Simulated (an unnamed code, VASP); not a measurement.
**One calculation of ZrH, two programs**

File INCAR:

```
PREC = Accurate
ENCUT = 520
EDIFF = 1E-7
ISMEAR = -1
SIGMA = 0.05
LREAL = False
LASPH = True
NELM = 100
ALGO = Normal
ISIF = 2
LWAVE = False
LCHARG = False
GGA = PE
NBANDS = 21
```

The input KPOINTS:

```
regular mesh
0
Gamma
  8 8 6
```

Contents of POSCAR:

```
ZrH
1.0
    3.2210273401      0.0000000000      0.0000000000
    0.0000000000      3.2210273401      0.0000000000
    0.0000000000      0.0000000000      4.9147909457
Zr H
2 2
Direct
    0.5000000000      0.0000000000      0.5000000000
    0.0000000000      0.5000000000      0.0000000000
    0.0000000000      0.0000000000      0.2500000000
    0.0000000000      0.0000000000      0.7500000000
```

File input.yaml:

```yaml
crystal:
  lattice:
    - [3.2210273401, 0.0, 0.0]
    - [0.0, 3.2210273401, 0.0]
    - [0.0, 0.0, 4.9147909457]
  atoms:
    - { symbol: Zr, position: [0.5, 0.0, 0.5] }
    - { symbol: Zr, position: [0.0, 0.5, 0.0] }
    - { symbol: H, position: [0.0, 0.0, 0.25] }
    - { symbol: H, position: [0.0, 0.0, 0.75] }
hamiltonian:
  xc: pbe
  pseudopotentials: { kind: paw }
kpoints:
  mp_grid: { grid: [8, 8, 6] }
scf:
  occupations: { method: fermi_dirac, width: 0.05 }
output:
  forces: true
  stress: true
  eigenvalues: true
```

Change from the starting cell: volume scaled by 0.98.

Alike in both runs: task single point; functional PBE; k mesh 8 × 8 × 6; occupations fermi-dirac, width 0.05 eV; no spin polarisation.

```csv
,VASP,unnamed code
version,VASP 6.6.1,unnamed code
potentials or method,"VASP PAW PBE potentials, release 64 (Zr_sv, H)",unnamed-code PAW
plane-wave cutoff (eV),520,420
valence electrons in the cell,26,26
```

VASP gave:

| Quantity | Value |
| --- | --- |
| gap on the k mesh at the Fermi level (eV) | none |
| pressure (GPa) | 3.5 |
| largest component of the traceless stress (GPa) | 1.20 |

Problem. What did the unnamed code give for the same quantities?

Solution. gap on the k mesh at the Fermi level (eV): none; pressure (GPa): 3.5; largest component of the traceless stress (GPa): 1.21.

A gap of «none» marks a metal or a gap that the smearing closes. The functional is the same, so the differences come from potentials, cutoffs and numerics.

Cost of the runs:

|  | VASP | unnamed code |
| --- | --- | --- |
| wall time | not given | 1.1 s |
| run on | 1 core | 2 threads |
| processor | Intel Xeon Platinum 8488C (Sapphire Rapids) | Intel Xeon Platinum 8375C (Ice Lake) |
| launch command | `mpirun -np 1 vasp_std > vasp.out` | `dft run input.yaml --threads 2 --pin off --max-ram 5120MiB --backend cpu --events-out ev --progress --plain --runs-dir out` |

Each run was timed once on a shared host, so it is rough. A run may also have computed things that aren't shown. The unnamed code was a development build. These times show the scale of the cost.
